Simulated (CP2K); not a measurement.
## SiC (Moissanite 3C) in CP2K: the effect of dispersion

Crystal: SiC (Moissanite 3C).

```
CELL_PARAMETERS angstrom
3.08157 0.00000 0.00000
1.54079 2.66872 0.00000
1.54079 0.88957 2.51609
ATOMIC_POSITIONS crystal
Si 0.00000 0.00000 0.00000
C 0.75000 0.75000 0.75000
```

Alike in all runs:

```yaml
Program: CP2K 2026.2
Task: single point
Functional: PBE
Potentials_or_basis: POTENTIAL_UZH Si GTH-PBE-q4, C GTH-PBE-q4; TZVP-MOLOPT-PBE-GTH basis
Density_cutoff: 6123 eV
k_mesh: 10 × 10 × 10
Occupations: fermi-dirac, width 0.05 eV
Spin: no spin polarisation
```

```csv
dispersion,pressure (GPa)
none,2.7
D2,-1.1
D3,?
D3(BJ),-2.0
D4,-1.6
rVV10,2.2
D3(BJ)+ATM,-1.6
```

Task: What does the run with dispersion D3 give?

Result: Pressure 0.7 GPa.

Caveats: the basis of atomic orbitals isn't converged, which shifts pressures, moduli and gaps.

Cost: 7 timed runs behind this (inputs of 2 atoms) needed 53 s to 1.8 min of wall time each (median 55 s), on one thread of Arm Neoverse V1. The hosts were shared with other jobs, which can slow a run.
